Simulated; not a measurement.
Input and command of a calculation (plane waves; scalar-relativistic PAW potentials unless the input names others):

```yaml
crystal:
  lattice:
    - [0.0, 3.151, 3.151]
    - [3.151, 0.0, 3.151]
    - [3.151, 3.151, 0.0]
  atoms:
    - { symbol: Li, position: [0.2857029514, 0.2857029514, 0.2142970486] }
    - { symbol: Li, position: [0.75, 0.75, 0.75] }
    - { symbol: Li, position: [0.5, 0.5, 0.5] }
    - { symbol: Au, position: [0.0, 0.0, 0.0] }
basis:
  ecutwfc: 420
kpoints:
  mp_grid: { grid: [1, 1, 1] }
hamiltonian:
  xc: pbe
scf:
  occupations: { method: gaussian, width: 0.1 }
  max_iter: 80
output:
  forces: true
  eigenvalues: true
  stress: true
```

```bash
dft run input.yaml --threads 1 --pin off --max-ram 1331MiB --backend cpu --events-out ev --progress --plain --runs-dir out
```

Abridged log:
```
Pseudopotentials: kind: paw
Pseudopotential: Li, paw, valence charge 3, recommended cutoff 420 eV (normal)
Pseudopotential: Au, paw, valence charge 19, recommended cutoff 420 eV (normal)
Functional definition: PBE
Crystal: 4 atoms, lattice volume = 62.571 Å³
Basis set: ecut = 420 eV, 1243 PW (Γ), exchange–correlation on 60×60×60 points (8 copies of the dense FFT grid, shifted against one another)
Bands: 18, of which v1, the nominal top of the filled ones, is band 14 counted from 1 (13 counted from 0)
Symmetry: 4 space group operations
Space group: Imm2 (ITA 44), of the structure as read, at distance tolerance 4.0e-5 Å
k-points: 1
Initial density: superposition of atomic densities (neutral atoms: chi_scale 0, normalization atom), corrected by the library's trained network
Initial wavefunctions: pseudopotential atomic-orbital guess
Functional: x = pbe(κ = 0.804, μ = 0.21951497), c = pbe(β = 0.06672455)
SCF iter   1: F=—  HF=-13759.581180 eV  |F-HF|=—  |Δ(HF+E_count)|=         —  Δρ=3.58e-2  dr2=1.45e0  ethr=1.77e-3  ⟨swp⟩=4.0  Hψ=71  notcnv=0
SCF iter   2: F=—  HF=-13759.494677 eV  |F-HF|=—  |Δ(HF+E_count)|=   8.65e-2  Δρ=4.03e-2  dr2=1.86e0  ethr=1.77e-3  ⟨swp⟩=2.0  Hψ=36  notcnv=0
SCF iter   3: F=—  HF=-13759.379138 eV  |F-HF|=—  |Δ(HF+E_count)|=   1.16e-1  Δρ=1.97e-2  dr2=4.16e-1  ethr=1.77e-3  ⟨swp⟩=2.0  Hψ=28  notcnv=0
SCF iter   4: F=—  HF=-13759.353917 eV  |F-HF|=—  |Δ(HF+E_count)|=   2.52e-2  Δρ=8.17e-3  dr2=5.73e-2  ethr=1.49e-3  ⟨swp⟩=2.0  Hψ=19  notcnv=0
SCF iter   5: F=—  HF=-13759.351562 eV  |F-HF|=—  |Δ(HF+E_count)|=   2.35e-3  Δρ=3.37e-3  dr2=9.63e-3  ethr=2.05e-4  ⟨swp⟩=2.0  Hψ=29  notcnv=0
SCF iter   6: F=—  HF=-13759.355872 eV  |F-HF|=—  |Δ(HF+E_count)|=   4.31e-3  Δρ=4.53e-3  dr2=2.15e-2  ethr=3.44e-5  ⟨swp⟩=2.0  Hψ=27  notcnv=0
SCF iter   7: F=—  HF=-13759.356555 eV  |F-HF|=—  |Δ(HF+E_count)|=   6.83e-4  Δρ=1.52e-3  dr2=1.53e-3  ethr=3.44e-5  ⟨swp⟩=2.0  Hψ=29  notcnv=0
SCF iter   8: F=—  HF=-13759.356418 eV  |F-HF|=—  |Δ(HF+E_count)|=   1.37e-4  Δρ=1.13e-3  dr2=1.03e-3  ethr=5.45e-6  ⟨swp⟩=2.0  Hψ=26  notcnv=0
SCF iter   9: F=—  HF=-13759.356421 eV  |F-HF|=—  |Δ(HF+E_count)|=   3.55e-6  Δρ=3.62e-4  dr2=1.08e-4  ethr=3.68e-6  ⟨swp⟩=1.0  Hψ=18  notcnv=0
SCF iter  10: F=—  HF=-13759.356439 eV  |F-HF|=—  |Δ(HF+E_count)|=   1.80e-5  Δρ=6.52e-5  dr2=3.65e-6  ethr=3.86e-7  ⟨swp⟩=2.0  Hψ=19  notcnv=0
SCF iter  11: F=—  HF=-13759.356381 eV  |F-HF|=—  |Δ(HF+E_count)|=   5.80e-5  Δρ=1.13e-5  dr2=1.15e-7  ethr=1.30e-8  ⟨swp⟩=2.0  Hψ=30  notcnv=0
SCF iter  12: F=-13759.356381 eV  HF=-13759.356381 eV  |F-HF|=1.44e-9  |Δ(HF+E_count)|=   1.16e-8  Δρ=4.36e-6  dr2=1.32e-8  ethr=3.57e-10  ⟨swp⟩=4.0  Hψ=59  notcnv=0
SCF 1 converged in 12 iterations: F = -13759.356381 eV  dr2 = 1.32e-8
SCF converged after 12 iterations
Free energy (F): -13759.356381 eV
Harris-Foulkes:  -13759.356381 eV  (|F-HF|=1.44e-9)
Internal energy: -13759.257728 eV  (E = F + TS)
E sigma→0 (E₀):  -13759.307055 eV
Entropy (-TS):   -0.098654 eV (-24.663 meV/atom)
Fermi energy:    11.085868 eV
--- Forces (eV/Å), atoms counted from 1 ---
  atom   1  Li     0.00000000     0.00000000     0.75187057
  atom   2  Li     0.00000000     0.00000000     0.01680502
  atom   3  Li     0.00000000     0.00000000    -0.25865872
  atom   4  Au     0.00000000     0.00000000    -0.51004822
--- Stress (GPa, compression-positive) ---
        2.926384      20.681613       0.000000
       20.681613       2.926384       0.000000
        0.000000       0.000000       5.207827
  P = ⅓ Tr σ = 3.6869 GPa (36.869 kbar)
```

**Question.** What should be changed?

**Answer.** The fault is one k-point for a small cell (kpoints.mp_grid.grid: [10, 10, 10] → [1, 1, 1], the first being the value of the sound run). Setting it back cures it. The run converged all the same, with an energy at zero smearing 1.4 eV/atom above the reference's, pressure 3.69 GPa, largest force 0.752 eV/Å, gap on the mesh 0.09 eV, so convergence alone doesn't show that an input is right. A reference run from the same start on usual settings converged with pressure 0.25 GPa, largest force 0.605 eV/Å, no gap on the mesh.

Run times: of two timed runs behind this (inputs of 4 atoms), the shorter needed 1.5 s of wall time and the longer 26 s, on one thread (processor not recorded). Of these: PBE single point, 26 s. The program was a development build.
